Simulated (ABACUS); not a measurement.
# MgO2 (Pa-3) in ABACUS: equation of state

How stiff is MgO2 in PBE, and what volume does it want? The cell is scaled to several volumes.

Program: ABACUS 3.10.1. These are calculated values, not measurements. Logs are shortened: lines on timing, memory, paths and dates and some standing lists are left out, and cuts for length are marked.

### Step 1. The crystal as given

Symmetry: Pa-3, No. 205, cubic system. The conventional cell has a = 4.829 Å, b = 4.829 Å, c = 4.829 Å, α = 90.00°, β = 90.00°, γ = 90.00°. Around Mg (site symmetry -3) lie 6 O at 2.07 Å. O (site symmetry 3) has 1 O at 1.50 Å as nearest neighbours.

The cell is a database's computed one.

### Step 2. Equation of state, PBE, 8.82 Å³/atom (volume scaled by 0.94)

Contents of INPUT:

```
INPUT_PARAMETERS
suffix              MgO2
calculation         scf
basis_type          pw
pseudo_dir          ./
symmetry            1
dft_functional      pbe
ecutwfc             84
pseudo_rcut         10
nspin               1
nbands              53
ks_solver           dav
smearing_method     fd
smearing_sigma      0.00367493
scf_thr             1e-08
scf_nmax            100
mixing_type         broyden
mixing_beta         0.7
cal_force           1
cal_stress          1
kpar                4
```

Contents of STRU:

```
ATOMIC_SPECIES
Mg 24.3050 Mg.upf
O 15.9990 O.upf

LATTICE_CONSTANT
1.8897261246

LATTICE_VECTORS
4.7300417000 0.0000000000 0.0000000000
0.0000000000 4.7300417000 0.0000000000
0.0000000000 0.0000000000 4.7300417000

ATOMIC_POSITIONS
Direct

Mg
0.0
4
0.0000000000 0.0000000000 0.0000000000 1 1 1
0.5000000000 0.0000000000 0.5000000000 1 1 1
0.5000000000 0.5000000000 0.0000000000 1 1 1
0.0000000000 0.5000000000 0.5000000000 1 1 1

O
0.0
8
0.5894244400 0.9105755600 0.0894244400 1 1 1
0.9105755600 0.0894244400 0.5894244400 1 1 1
0.0894244400 0.5894244400 0.9105755600 1 1 1
0.4105755600 0.4105755600 0.4105755600 1 1 1
0.5894244400 0.5894244400 0.5894244400 1 1 1
0.9105755600 0.4105755600 0.0894244400 1 1 1
0.0894244400 0.9105755600 0.4105755600 1 1 1
0.4105755600 0.0894244400 0.9105755600 1 1 1
```

Contents of KPT:

```
K_POINTS
0
Gamma
6 6 6 0 0 0
```

Potentials or basis: PseudoDojo NC SR 0.4.1 PBE standard, plane waves.

The run is started by

```
$ OMP_NUM_THREADS=1 mpirun -np 4 abacus > log
```

running log:

```text
ABACUS v3.10.1

               Atomic-orbital Based Ab-initio Computation at UStc

 ------------------------------------------------------------------------------------

 READING GENERAL INFORMATION
                           global_out_dir = OUT.MgO2/
                           global_in_card = INPUT
                               pseudo_dir = ./
                              orbital_dir =
                                    DSIZE = 4
                                    GSIZE = 1

 READING UNITCELL INFORMATION
                                    ntype = 2
                  lattice constant (Bohr) = 1.88973
              lattice constant (Angstrom) = 1

 READING ATOM TYPE 1
                               atom label = Mg
                      L=0, number of zeta = 1
                      L=1, number of zeta = 1
                      L=2, number of zeta = 1
             number of atom for this type = 4

 READING ATOM TYPE 2
                               atom label = O
                      L=0, number of zeta = 1
                      L=1, number of zeta = 1
                      L=2, number of zeta = 1
             number of atom for this type = 8

                        TOTAL ATOM NUMBER = 12
DIRECT COORDINATES
    atom                   x                   y                   z     mag                  vx                  vy                  vz
taud_Mg1            0.0000000000        0.0000000000        0.0000000000  0.0000        0.0000000000        0.0000000000        0.0000000000
taud_Mg2            0.5000000000        0.0000000000        0.5000000000  0.0000        0.0000000000        0.0000000000        0.0000000000
taud_Mg3            0.5000000000        0.5000000000        0.0000000000  0.0000        0.0000000000        0.0000000000        0.0000000000
taud_Mg4            0.0000000000        0.5000000000        0.5000000000  0.0000        0.0000000000        0.0000000000        0.0000000000
taud_O1            0.5894244400        0.9105755600        0.0894244400  0.0000        0.0000000000        0.0000000000        0.0000000000
taud_O2            0.9105755600        0.0894244400        0.5894244400  0.0000        0.0000000000        0.0000000000        0.0000000000
taud_O3            0.0894244400        0.5894244400        0.9105755600  0.0000        0.0000000000        0.0000000000        0.0000000000
taud_O4            0.4105755600        0.4105755600        0.4105755600  0.0000        0.0000000000        0.0000000000        0.0000000000
taud_O5            0.5894244400        0.5894244400        0.5894244400  0.0000        0.0000000000        0.0000000000        0.0000000000
taud_O6            0.9105755600        0.4105755600        0.0894244400  0.0000        0.0000000000        0.0000000000        0.0000000000
taud_O7            0.0894244400        0.9105755600        0.4105755600  0.0000        0.0000000000        0.0000000000        0.0000000000
taud_O8            0.4105755600        0.0894244400        0.9105755600  0.0000        0.0000000000        0.0000000000        0.0000000000

                          Volume (Bohr^3) = 714.153
                             Volume (A^3) = 105.826

 Lattice vectors: (Cartesian coordinate: in unit of a_0)
             +4.73004                  +0                  +0
                   +0            +4.73004                  +0
                   +0                  +0            +4.73004
 Reciprocal vectors: (Cartesian coordinate: in unit of 2 pi/a_0)
            +0.211415                  -0                  +0
                   -0           +0.211415                  -0
                   +0                  -0           +0.211415
 The esolver type has been set to : ksdft_pw

                PAO radial cut off (Bohr) = 10

 Read in pseudopotential file is Mg.upf
                     pseudopotential type = NC
          exchange-correlation functional = PBE
                 nonlocal core correction = 0
                        valence electrons = 10
                                     lmax = 1
                           number of zeta = 3
                     number of projectors = 4
                           L of projector = 0
                           L of projector = 0
                           L of projector = 1
                           L of projector = 1
                PAO radial cut off (Bohr) = 10

 Read in pseudopotential file is O.upf
                     pseudopotential type = NC
          exchange-correlation functional = PBE
                 nonlocal core correction = 1
                        valence electrons = 6
                                     lmax = 2
                           number of zeta = 2
                     number of projectors = 5
                           L of projector = 0
                           L of projector = 0
                           L of projector = 1
                           L of projector = 1
                           L of projector = 2
     initial pseudo atomic orbital number = 52

 SETUP THE ELECTRONS NUMBER
            electron number of element Mg = 10
      total electron number of element Mg = 40
             electron number of element O = 6
       total electron number of element O = 48
            AUTOSET number of electrons:  = 88
                           occupied bands = 44
                                   NBANDS = 53
                                   NLOCAL = 108

[... 96 lines left out ...]
K-POINTS REDUCTION ACCORDING TO SYMMETRY
     IBZ    DIRECT_X    DIRECT_Y    DIRECT_Z  WEIGHT  ibz2bz
       1  0.00000000  0.00000000  0.00000000  0.0046       0
       2  0.16666667  0.00000000  0.00000000  0.0278       1
       3  0.33333333  0.00000000  0.00000000  0.0278       2
       4  0.50000000  0.00000000  0.00000000  0.0139       3
       5  0.16666667  0.16666667  0.00000000  0.0556       7
       6  0.33333333  0.16666667  0.00000000  0.0556       8
[... 16 lines left out ...]
      23  0.50000000  0.50000000  0.33333333  0.0278      93
      24  0.50000000  0.50000000  0.50000000  0.0046     129

                               nkstot now = 24
[... K-POINTS DIRECT COORDINATES: 24 rows ...]

           k-point number in this process = 6
       minimum distributed K point number = 6
[... stars of the k points ...]

[... K-POINTS CARTESIAN COORDINATES: 6 rows ...]

[... K-POINTS DIRECT COORDINATES: 6 rows ...]

 SETUP PLANE WAVES FOR WAVE FUNCTIONS
     energy cutoff for wavefunc (unit:Ry) = 84
              fft grid for wave functions = [ 54, 54, 54 ]
                    number of plane waves = 10395
                         number of sticks = 577

 PARALLEL PW FOR WAVE FUNCTIONS
     PROC   COLUMNS(POT)             PW
        1            577          10395
 --------------- sum -------------------
        1            577          10395

 SETUP NONLOCAL PSEUDOPOTENTIALS IN PLANE WAVE BASIS
 Mg non-local projectors:
 projector 1 L=0
 projector 2 L=0
 projector 3 L=1
 projector 4 L=1
 O non-local projectors:
 projector 1 L=0
 projector 2 L=0
 projector 3 L=1
 projector 4 L=1
 projector 5 L=2
      TOTAL NUMBER OF NONLOCAL PROJECTORS = 136

 Init Non-Local PseudoPotential table :
 Init Non-Local-Pseudopotential done.

                                     npwx = 9283

 Make real space PAO into reciprocal space.
       max mesh points in Pseudopotential = 1001
     dq(describe PAO in reciprocal space) = 0.01
                                    max q = 1104

 number of pseudo atomic orbitals for Mg is 3
WARNING: norm of atomic wavefunction # 3 of atomic type Mg is 0.9998, renormalized

 number of pseudo atomic orbitals for O is 2

 -------------------------------------------
 SELF-CONSISTENT
 -------------------------------------------
                                 init_chg = atomic

 PW ALGORITHM --------------- ION=   1  ELEC=   1--------------------------------

 Density error is 1.2195528471
                          Error Threshold = 0.01
----------------------------------------------------------
     Energy           Rydberg                 eV
----------------------------------------------------------
 E_KohnSham     -739.6391661666      -10063.3071238346
 E_Harris       -733.9392222394      -9985.7554081440
 E_Fermi        0.6834207004         9.2984156562
----------------------------------------------------------
[... 75 lines left out ...]
 Density error is 4.69591699729e-10
                          Error Threshold = 1.29221801851e-11
----------------------------------------------------------
     Energy           Rydberg                 eV
----------------------------------------------------------
 E_KohnSham     -739.9269832070      -10067.2230755658
 E_KS(sigma->0) -739.9269832070      -10067.2230755658
 E_Harris       -739.9271526653      -10067.2253811635
 E_band         -92.1478631017       -1253.7359967068
 E_one_elec     -335.6336351924      -4566.5298790698
 E_Hartree      200.8798150219       2733.1100974845
 E_xc           -131.1651019962      -1784.5927658991
 E_Ewald        -474.0080610404      -6449.2105280815
 E_entropy(-TS) 0.0000000000         0.0000000000
 E_descf        0.0000000000         0.0000000000
 E_exx          0.0000000000         0.0000000000
 E_Fermi        0.7200350875         9.7965799503
----------------------------------------------------------

 charge density convergence is achieved
 final etot is -10067.223076 eV
 EFERMI = 9.7965799503 eV

 STATE ENERGY(eV) AND OCCUPATIONS    NSPIN == 1
 1/6 kpoint (Cartesian) = 0.0000 0.0000 0.0000 (9171 pws)
       1       -64.7347     0.00925926
       2       -64.7322     0.00925926
       3       -64.7322     0.00925926
       4       -64.7322     0.00925926
       5       -31.5575     0.00925926
       6       -31.5575     0.00925926
[... 320 lines left out ...]
      52        19.1263    1.02035e-82
      53        19.9187        0.00000

------------------------------------------------------------------------------------------
 TOTAL-FORCE (eV/Angstrom)
------------------------------------------------------------------------------------------
                       Mg1         0.0000000000         0.0000000000         0.0000000000
                       Mg2         0.0000000000         0.0000000000         0.0000000000
                       Mg3         0.0000000000         0.0000000000         0.0000000000
                       Mg4         0.0000000000         0.0000000000         0.0000000000
                        O1         0.1766536592        -0.1766536592         0.1766536592
                        O2        -0.1766536592         0.1766536592         0.1766536592
                        O3         0.1766536592         0.1766536592        -0.1766536592
                        O4        -0.1766536592        -0.1766536592        -0.1766536592
                        O5         0.1766536592         0.1766536592         0.1766536592
                        O6        -0.1766536592        -0.1766536592         0.1766536592
                        O7         0.1766536592        -0.1766536592        -0.1766536592
                        O8        -0.1766536592         0.1766536592        -0.1766536592
------------------------------------------------------------------------------------------

----------------------------------------------------------------
 TOTAL-STRESS (KBAR)
----------------------------------------------------------------
       165.4165694458         0.0000000000        -0.0000000000
         0.0000000000       165.4165694458        -0.0000000000
        -0.0000000000         0.0000000000       165.4165694458
----------------------------------------------------------------
 TOTAL-PRESSURE: 165.416569 KBAR

 --------------------------------------------
 !FINAL_ETOT_IS -10067.2230755658201815 eV
 --------------------------------------------
```

Wall time 50 s (4 MPI ranks of Intel Xeon Platinum 8488C (Sapphire Rapids), shared host); peak memory 1 GiB.

What came out:

```yaml
Free_energy: -10067.2231 eV
Pressure: 16.5 GPa
Largest_force: 0.306 eV/Å
Band_gap_on_the_k_mesh: 4.29 eV, indirect (least direct gap 4.43 eV)
```

### Step 3. Equation of state, PBE, 9.01 Å³/atom (volume scaled by 0.96)

INPUT is that of step 2.

Edit STRU of step 2 so:

```diff
@@ -8,5 +8,5 @@
 LATTICE_VECTORS
-4.7300417000 0.0000000000 0.0000000000
-0.0000000000 4.7300417000 0.0000000000
-0.0000000000 0.0000000000 4.7300417000
+4.7633529503 0.0000000000 0.0000000000
+0.0000000000 4.7633529503 0.0000000000
+0.0000000000 0.0000000000 4.7633529503
```

KPT is that of step 2.

Potentials or basis: PseudoDojo NC SR 0.4.1 PBE standard, plane waves.

The run is started by

```
$ OMP_NUM_THREADS=1 mpirun -np 4 abacus > log
```

Run time: 51 s. Hardware: 4 MPI ranks of Intel Xeon Platinum 8488C (Sapphire Rapids), shared host; peak memory 1 GiB.

Results (log left out):

```
Free energy            : -10067.4274 eV
Pressure               : 12.4 GPa
Largest force          : 0.162 eV/Å
Band gap on the k mesh : 4.16 eV, indirect (least direct gap 4.30 eV)
```

### Step 4. Equation of state, PBE, 9.19 Å³/atom (volume scaled by 0.98)

INPUT is that of step 3.

Edit STRU of step 3 so:

```diff
@@ -8,5 +8,5 @@
 LATTICE_VECTORS
-4.7633529503 0.0000000000 0.0000000000
-0.0000000000 4.7633529503 0.0000000000
-0.0000000000 0.0000000000 4.7633529503
+4.7962046984 0.0000000000 0.0000000000
+0.0000000000 4.7962046984 0.0000000000
+0.0000000000 0.0000000000 4.7962046984
```

KPT is that of step 3.

The run is started by

```
$ OMP_NUM_THREADS=1 mpirun -np 4 abacus > log
```

Run time: 52 s. Hardware: 4 MPI ranks of Intel Xeon Platinum 8488C (Sapphire Rapids), shared host; peak memory 1 GiB.

Results (log left out):

```yaml
Free_energy: -10067.5768 eV
Pressure: 8.7 GPa
Largest_force: 0.027 eV/Å
Band_gap_on_the_k_mesh: 4.04 eV, indirect (least direct gap 4.17 eV)
```

### Step 5. Equation of state, PBE, 9.38 Å³/atom

INPUT is that of step 4.

Edit STRU of step 4 so:

```diff
@@ -8,5 +8,5 @@
 LATTICE_VECTORS
-4.7962046984 0.0000000000 0.0000000000
-0.0000000000 4.7962046984 0.0000000000
-0.0000000000 0.0000000000 4.7962046984
+4.8286124700 0.0000000000 0.0000000000
+0.0000000000 4.8286124700 0.0000000000
+0.0000000000 0.0000000000 4.8286124700
```

KPT is that of step 4.

The run is started by

```
$ OMP_NUM_THREADS=1 mpirun -np 4 abacus > log
```

It took 52 s on 4 MPI ranks of Intel Xeon Platinum 8488C (Sapphire Rapids), shared host; peak memory 1 GiB.

It converged, with:

- Free energy: -10067.6766 eV
- Pressure: 5.4 GPa
- Largest force: 0.099 eV/Å
- Band gap on the k mesh: 3.92 eV, indirect (least direct gap 4.04 eV)

[end of part 1 of 2]
